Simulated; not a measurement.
# ZnPt (101): surface energy and levels, part 2 of 2

Aim: for ZnPt, relax the bulk, then cut the (101) surface, relax it and get its surface energy and levels.

DFT PBE, scalar-relativistic, plane waves, PAW. The steps go on from the part before.

## (6) Single point on the unrelaxed (101) slab

The cell repeats along c, and a dipole correction in the vacuum removes the field between the copies.

Input file input.yaml:

```yaml
crystal:
  lattice:
    - [2.8773167709, 0.0, 0.0]
    - [0.0, 4.550477654, 0.0]
    - [0.0, 0.0, 23.9163985269]
  atoms:
    - { symbol: Zn, position: [0.5, 0.899817116, 0.313592366] }
    - { symbol: Pt, position: [0.0, 0.399817116, 0.313592366] }
    - { symbol: Zn, position: [0.5, 0.2996342319, 0.406796183] }
    - { symbol: Pt, position: [0.0, 0.7996342319, 0.406796183] }
    - { symbol: Zn, position: [0.5, 0.6994513479, 0.5] }
    - { symbol: Pt, position: [0.0, 0.1994513479, 0.5] }
    - { symbol: Zn, position: [0.5, 0.0992684639, 0.593203817] }
    - { symbol: Pt, position: [0.0, 0.5992684639, 0.593203817] }
    - { symbol: Zn, position: [0.5, 0.4990855799, 0.686407634] }
    - { symbol: Pt, position: [0.0, 0.9990855799, 0.686407634] }
basis:
  ecutwfc: 420
kpoints:
  mp_grid: { grid: [12, 8, 1] }
hamiltonian:
  xc: pbe
scf:
  occupations: { method: gaussian, width: 0.1 }
output:
  forces: true
  eigenvalues: true
efield:
  axis: 3
  dipole_correction: true
  ramp_width: 0.04
```

The run is started by

```console
> dft run input.yaml --threads 4 --pin off --max-ram 10240MiB --backend cpu --events-out ev --progress --plain --runs-dir out
```

Standard output (excerpt; [...] marks lines left out):

```text
Warning: RAYON_NUM_THREADS=4 ignored (pool sized by the plan → 4); use --threads N
[...]
Pseudopotentials: kind: paw
Pseudopotential: Zn, paw, valence charge 12, recommended cutoff 420 eV (normal), Zn.paw
Pseudopotential: Pt, paw, valence charge 18, recommended cutoff 420 eV (normal), Pt.paw
Functional definition: PBE
[...]
Crystal: 10 atoms, lattice volume = 313.141 Å³
Basis set: ecut = 420 eV, 6081 PW (Γ), exchange–correlation on 40×64×320 points (8 copies of the dense FFT grid, shifted against one another)
Bands: 90, of which v1, the nominal top of the filled ones, is band 75 counted from 1 (74 counted from 0)
Symmetry: 2 space group operations
k-points: 35 of 96 (time reversal used)
[...]
SCF converged after 8 iterations
Free energy (F): -79213.690999 eV
[...]
E sigma→0 (E₀):  -79213.682441 eV
Entropy (-TS):   -0.017115 eV (-1.711 meV/atom)
Fermi energy:    5.539335 eV
Dipole field:    D = -0.000004 V/Å  (p = -0.000007 e·Å, saw-weighted, corrected)
Work function:   Φ+ = 4.9887 eV   Φ− = 4.9886 eV
Levels:          The Fermi level and band energies are counted from a zero that moves with the ramp; work functions are not
[...]
--- Forces (eV/Å), atoms counted from 1 ---
  atom   1  Zn     0.00000000     0.08973812    -0.36113384
  atom   2  Pt     0.00000000    -0.16514614     0.49313836
  atom   3  Zn     0.00000000    -0.02129621    -0.22282621
  atom   4  Pt     0.00000000     0.11433475     0.19976741
  atom   5  Zn     0.00000000    -0.00000092     0.00000018
  atom   6  Pt     0.00000000    -0.00000007     0.00000119
  atom   7  Zn     0.00000000     0.02129777     0.22282503
  atom   8  Pt     0.00000000    -0.11433644    -0.19976914
[...]
--- Band table (eV; the first three rows and the last of 35) ---
[...]
```

It took 23 s on 4 threads of Arm Neoverse V2, shared host; peak memory 1.2 GiB.

Read from this run: work function 4.99 eV.

## (7) All atoms of the slab relaxed

Changes to input.yaml since step 6:

```diff
@@ -27,2 +27,6 @@
   eigenvalues: true
+relax:
+  adjacent_minimum: "off"
+  f_tol: 0.02
+  max_steps: 60
 efield:
```

The run is started by

```console
> dft run input.yaml --threads 4 --pin off --max-ram 10240MiB --backend cpu --events-out ev --progress --plain --runs-dir out
```

Standard output:

```text
Warning: RAYON_NUM_THREADS=4 ignored (pool sized by the plan → 4); use --threads N
[... 9 set-up lines as earlier in the session ...]
Crystal: 10 atoms, lattice volume = 313.141 Å³
Basis set: ecut = 420 eV, 6081 PW (Γ), exchange–correlation on 40×64×320 points (8 copies of the dense FFT grid, shifted against one another)
Bands: 90, of which v1, the nominal top of the filled ones, is band 75 counted from 1 (74 counted from 0)
[... 1 set-up line as earlier in the session ...]
k-points: 35 of 96 (time reversal used)
[... 8 set-up lines as earlier in the session ...]
SCF iter   1: F=—  HF=-79213.684870 eV  |F-HF|=—  |Δ(HF+E_count)|=         —  Δρ=2.65e-3  dr2=1.57e-2  ethr=1.77e-3  p=-0.000 e·Å  D=-2.44e-12 V/Å  ΔV_dip=0.00 eV  dr2_dipole=1.20e-7  V_vac-E_F(+/−)=4.81/4.81 eV  ⟨swp⟩=9.0  Hψ=15214  notcnv=0  defer=91
efield: sawtooth ramp at fractional position 0.9800 (placed from the atoms, in the widest stretch of the axis that holds none; the zero of the levels goes with the place), width 0.0400; the density the first Hamiltonian is built on has a dipole p = -0.000 e·Å; the dipole correction subtracts the counter field D = -2.44e-12 V/Å, which shifts the + side's vacuum level by +0.00 eV against the − side's; the planar-averaged density in the ramp window peaks in size at 1.9e-5 e/Å³
preconditioner: auto → LDOS  [metal: Δε(μ)=0.025 eV  Ē_g=9.191 eV  σ=0.100 eV  W_gap=0.14  n_scr=62 (ndim 8)  ℏωp=22.0 eV  f_vac=0.487  D(μ)=3.41/eV (n_scr^D=12)  β→1.0]
SCF iter   2: F=—  HF=-79213.692357 eV  |F-HF|=—  |Δ(HF+E_count)|=   7.49e-3  Δρ=1.18e-3  dr2=5.51e-3  ethr=1.04e-5  p=0.000 e·Å  D=2.19e-5 V/Å  ΔV_dip=-0.00 eV  dr2_dipole=9.53e-8  V_vac-E_F(+/−)=4.97/4.97 eV  ⟨swp⟩=3.0  Hψ=7714  notcnv=0  defer=149
SCF iter   3: F=—  HF=-79213.691215 eV  |F-HF|=—  |Δ(HF+E_count)|=   1.14e-3  Δρ=5.15e-4  dr2=9.42e-4  ethr=3.67e-6  p=-0.000 e·Å  D=-3.41e-6 V/Å  ΔV_dip=0.00 eV  dr2_dipole=8.82e-9  V_vac-E_F(+/−)=4.98/4.98 eV  ⟨swp⟩=2.0  Hψ=5043  notcnv=0  defer=149
SCF iter   4: F=—  HF=-79213.691017 eV  |F-HF|=—  |Δ(HF+E_count)|=   1.98e-4  Δρ=1.92e-4  dr2=7.35e-5  ethr=6.28e-7  p=0.000 e·Å  D=3.95e-6 V/Å  ΔV_dip=-0.00 eV  dr2_dipole=2.65e-9  V_vac-E_F(+/−)=4.99/4.99 eV  ⟨swp⟩=2.9  Hψ=5884  notcnv=0  defer=149
SCF iter   5: F=—  HF=-79213.690999 eV  |F-HF|=—  |Δ(HF+E_count)|=   1.77e-5  Δρ=6.98e-5  dr2=1.51e-5  ethr=4.90e-8  p=0.000 e·Å  D=3.01e-6 V/Å  ΔV_dip=-0.00 eV  dr2_dipole=5.57e-10  V_vac-E_F(+/−)=4.99/4.99 eV  ⟨swp⟩=2.7  Hψ=5726  notcnv=0  defer=149
iter 6 did not close the SCF: its close was put off until two iterations running show no level that it waits for move by more than its bar (scf_convergence_deferred on its scf_iter line)
SCF iter   6: F=-79213.690998 eV  HF=-79213.690998 eV  |F-HF|=2.33e-7  |Δ(HF+E_count)|=   1.39e-6  Δρ=1.89e-5  dr2=1.28e-6  ethr=6.67e-9  p=0.000 e·Å  D=1.20e-6 V/Å  ΔV_dip=-0.00 eV  dr2_dipole=6.30e-10  V_vac-E_F(+/−)=4.99/4.99 eV  ⟨swp⟩=16.3  Hψ=16971  notcnv=0
SCF iter   7: F=-79213.690998 eV  HF=-79213.690998 eV  |F-HF|=6.50e-9  |Δ(HF+E_count)|=   9.05e-7  Δρ=8.55e-6  dr2=3.04e-7  ethr=8.51e-10  p=0.000 e·Å  D=7.00e-7 V/Å  ΔV_dip=-0.00 eV  dr2_dipole=3.62e-11  V_vac-E_F(+/−)=4.99/4.99 eV  ⟨swp⟩=5.3  Hψ=11358  notcnv=0
SCF 1 converged in 7 iterations: F = -79213.690998 eV  dr2 = 3.04e-7
relax step   1: F+E_penalty+E_count = -79213.69099844 eV  Δ(F+E_penalty+E_count) = +0.000e0 eV  max|allowed force component| = 4.931e-1 eV/Å  Δτ_max = 0.0000 Å  (7 SCF iters, dr2 threshold 1.00e-5 eV, accepted)
[... 12 lines left out ...]
relax step   2: F+E_penalty+E_count = -79213.77348984 eV  Δ(F+E_penalty+E_count) = -8.249e-2 eV  max|allowed force component| = 1.207e-1 eV/Å  Δτ_max = 0.1089 Å  (6 SCF iters, dr2 threshold 1.52e-5 eV, accepted)
[... 10 lines left out ...]
relax step   3: F+E_penalty+E_count = -79213.78613499 eV  Δ(F+E_penalty+E_count) = -1.265e-2 eV  max|allowed force component| = 3.908e-2 eV/Å  Δτ_max = 0.0773 Å  (7 SCF iters, dr2 threshold 9.10e-7 eV, accepted)
[... 10 lines left out ...]
relax step   4: F+E_penalty+E_count = -79213.78788054 eV  Δ(F+E_penalty+E_count) = -1.746e-3 eV  max|allowed force component| = 1.804e-2 eV/Å  Δτ_max = 0.0326 Å  (7 SCF iters, accepted)
[... 10 lines left out ...]
relax step   5: F+E_penalty+E_count = -79213.78843625 eV  Δ(F+E_penalty+E_count) = -5.557e-4 eV  max|allowed force component| = 3.916e-3 eV/Å  Δτ_max = 0.0278 Å  (7 SCF iters, accepted)
SCF converged after 7 iterations
Free energy (F): -79213.788436 eV
Harris-Foulkes:  -79213.788436 eV  (|F-HF|=2.49e-8)
Internal energy: -79213.772539 eV  (E = F + TS)
E sigma→0 (E₀):  -79213.780487 eV
Entropy (-TS):   -0.015898 eV (-1.590 meV/atom)
Fermi energy:    5.552324 eV
Dipole field:    D = 0.000001 V/Å  (p = 0.000002 e·Å, saw-weighted, corrected)
Work function:   Φ+ = 4.9286 eV   Φ− = 4.9286 eV
Levels:          The Fermi level and band energies are counted from a zero that moves with the ramp; work functions are not
--- Per-component energies (eV) ---
  E_band       = -2246.331303
  E_kinetic    = 3846.282012
  E_local      = -197645.291893  (includes V_loc(G=0)·N_el)
  E_nonlocal   = 4064.844974
  E_hartree    = 96341.720241
  E_xc         = -1995.224394
  E_vxc        = -1774.238532  (∫ρ·V_xc dr)
  E_paw        = -56405.913904  (= ΣΔE_a)
  E_vpaw       = -3421.372331  (= ΣTr[D̂ρ^β])
  E_aug_tail   = -0.000812  (compensation charges beyond the density's cutoff)
  E_efield     = 0.000000  (sawtooth field / dipole correction)
  E_vefield    = 0.000000  (∫n·V_field dr)
  E_ewald      = 72579.811238
  E_smearing   = -0.015898  (= −TS)
  E_closure    = 0.000000  (closes the sum)
  Σ components = -79213.788436   (vs F -79213.788436, Δ=0.00e0)
--- Forces (eV/Å), atoms counted from 1 ---
  atom   1  Zn     0.00000000    -0.00052022    -0.00051181
  atom   2  Pt     0.00000000     0.00062899     0.00130237
  atom   3  Zn     0.00000000     0.00189350    -0.00115957
  atom   4  Pt     0.00000000    -0.00206138    -0.00391584
  atom   5  Zn     0.00000000    -0.00000549     0.00000432
  atom   6  Pt     0.00000000     0.00000631     0.00000427
  atom   7  Zn     0.00000000    -0.00187981     0.00114174
  atom   8  Pt     0.00000000     0.00203529     0.00389299
  atom   9  Zn     0.00000000     0.00051304     0.00049129
  atom  10  Pt     0.00000000    -0.00061172    -0.00125104
  max |Σ_I F_I| component: 1.48e-6 eV/Å
--- Band table (eV; the first three rows and the last of 35) ---
  k-point 0: bands = ["-92.6537", "-92.4878", "-92.4878", "-92.1590", "-92.1590", "-46.9338", "-46.8940", "-46.8137", "-46.7547", "-46.7346", "-46.7232", "-46.7221", "-46.6629", "-46.6627", "-46.4338", "-46.4337", "-46.3481", "-46.3481", "-46.3306", "-46.3305", "-4.3258", "-3.3840", "-2.3936", "-2.0410", "-2.0257", "-1.9650", "-1.9464", "-1.8980", "-1.8144", "-1.5889", "-1.5585", "-1.5255", "-1.3785", "-1.3094", "-1.2813", "-1.2611", "-1.2600", "-1.2507", "-1.1855", "-1.1612", "-1.1063", "-1.0208", "-1.0058", "-0.9924", "-0.9872", "-0.9408", "-0.9036", "-0.9029", "-0.1856", "0.0989", "1.1387", "1.1625", "1.2759", "1.5587", "1.5768", "1.8142", "2.0720", "2.4276", "2.6658", "2.6936", "3.1969", "3.5435", "3.5677", "3.8140", "3.8480", "3.9941", "4.0443", "4.0684", "4.0901", "4.2202", "4.4246", "4.4619", "4.5579", "4.5723", "4.7066", "4.8293", "5.1519", "6.1840", "7.3064", "8.2806", "8.4554", "9.1305", "9.6474", "9.9145", "10.2540", "10.2816", "10.8704", "11.0065", "11.7705", "12.2046"]
[... 3 lines left out ...]
--- Relaxed structure (5 steps of the walk, 5 accepted, 0 SCFs on fresh bases) ---
  F+E_penalty+E_count = -79213.78843625 eV   max|allowed force component| = 3.916e-3 eV/Å
  atoms:
    - { symbol: Zn, position: [0.5, 0.8711059379394324, 0.3095319545102663] }
    - { symbol: Pt, position: [0.0, 0.3681584860902457, 0.3177895728626085] }
    - { symbol: Zn, position: [0.5, 0.2973495143821343, 0.4075830226302325] }
    - { symbol: Pt, position: [0.0, 0.8015405175268129, 0.4069615275067094] }
    - { symbol: Zn, position: [0.5, 0.6994517471030909, 0.5000000609648626] }
    - { symbol: Pt, position: [0.0, 0.1994517360727173, 0.499999954557717] }
    - { symbol: Zn, position: [0.5, 0.10155333690549674, 0.5924168303937801] }
    - { symbol: Pt, position: [0.0, 0.5973624562063794, 0.5930386583465359] }
    - { symbol: Zn, position: [0.5, 0.5277961088613078, 0.6904683388910519] }
    - { symbol: Pt, position: [0.0, 1.030743638112382, 0.6822100793362355] }
```

Run time: 2.2 min. Hardware: 4 threads of Arm Neoverse V2, shared host; peak memory 1.3 GiB.

The steps of the relaxation:

| step | energy from step 1 (eV/cell) | largest force component (eV/Å) |
| --- | --- | --- |
| 1 | 0.0000 | 0.4931 |
| 2 | -0.0825 | 0.1207 |
| 3 | -0.0951 | 0.0391 |
| 4 | -0.0969 | 0.0180 |
| 5 | -0.0974 | 0.0039 |

Step 1 is the start.

From the log: work function 4.93 eV.

Plane-averaged electrostatic potential energy of an electron across the slab, counted from the Fermi level:

z (Å), V (eV) and a bar:
```
     1.49       4.93 ##############################
     1.79       4.93 ##############################
     2.39       4.93 ##############################
     2.69       4.93 ##############################
     3.29       4.93 ##############################
     3.59       4.93 ##############################
     4.19       4.92 ##############################
     4.48       4.91 ##############################
     4.78       4.89 ##############################
     5.38       4.73 ##############################
     5.68       4.50 #############################
     6.28       2.85 ###########################
     6.58       0.03 ########################
     7.17     -14.06 #####
     7.47     -18.08 
     7.77     -16.27 ##
     8.37      -2.52 ####################
     8.67      -0.27 #######################
     9.27     -11.86 ########
     9.57     -17.80 
    10.16     -13.01 #######
    10.46      -5.12 #################
    10.76      -0.46 #######################
    11.36      -8.53 ############
    11.66     -15.87 ###
    12.26     -15.87 ###
    12.56      -8.53 ############
    13.15      -0.46 #######################
    13.45      -5.12 #################
    13.75     -13.01 #######
    14.35     -17.80 
    14.65     -11.86 ########
    15.25      -0.27 #######################
    15.55      -2.52 ####################
    16.14     -16.27 ##
    16.44     -18.08 
    16.74     -14.06 #####
    17.34       0.03 ########################
    17.64       2.85 ###########################
    18.24       4.50 #############################
    18.54       4.73 ##############################
    19.13       4.89 ##############################
    19.43       4.91 ##############################
    19.73       4.92 ##############################
    20.33       4.93 ##############################
    20.63       4.93 ##############################
    21.23       4.93 ##############################
    21.52       4.93 ##############################
    22.12       4.93 ##############################
    22.42       4.93 ##############################
```

## (8) What the (101) slab gives

The surface energy is (E_slab − N·E_bulk) / 2A, with N = 10 atoms and A = 13.09 Å².

|  | as cut | relaxed |
| --- | --- | --- |
| surface energy, mean of both faces | 1.32 J/m² | 1.26 J/m² |
| work function | 4.99 eV | 4.93 eV |
| dipole along +c (e·Å/cell) | 0.000 | 0.000 |

How the layers moved (bottom to top):

```
plane  atoms  spacing to the next, as cut (Å)  relaxed (Å)  change (%)  rumpling (Å)
    1   ZnPt                            2.229        2.239        +0.4         0.197
    2   ZnPt                            2.229        2.218        -0.5         0.015
    3   ZnPt                            2.229        2.218        -0.5         0.000
    4   ZnPt                            2.229        2.239        +0.4         0.015
    5   ZnPt                                                                   0.198
```

## (9) What came out

This closing draws on all 2 parts. Changes of volume or cell count from the first structure of part 1.

| quantity | value |
| --- | --- |
| bulk: relaxed cell | a = 2.877 Å, b = 2.877 Å, c = 3.525 Å, α = 90.00°, β = 90.00°, γ = 90.00° |
| bulk: space group (0.01 Å) | P4/mmm (No. 123) |
| bulk: volume | 14.59 Å³/atom |
| bulk: formation energy (elements from runs with the same settings, not shown) | -0.56 eV/atom |
| surface energy, (101), cut with ZnPt on top | 1.26 J/m² |
| work function, (101), cut with ZnPt on top | 4.93 eV |

**Reading.** The bulk's relaxed volume is 1.4 % larger than at the start. PBE usually gives cells somewhat too large. On (101) the top spacing expands by 0.4 %, and relaxation gains 0.060 J/m² a face. The top plane rumples by 0.20 Å. The runs treat Pt without spin-orbit coupling.
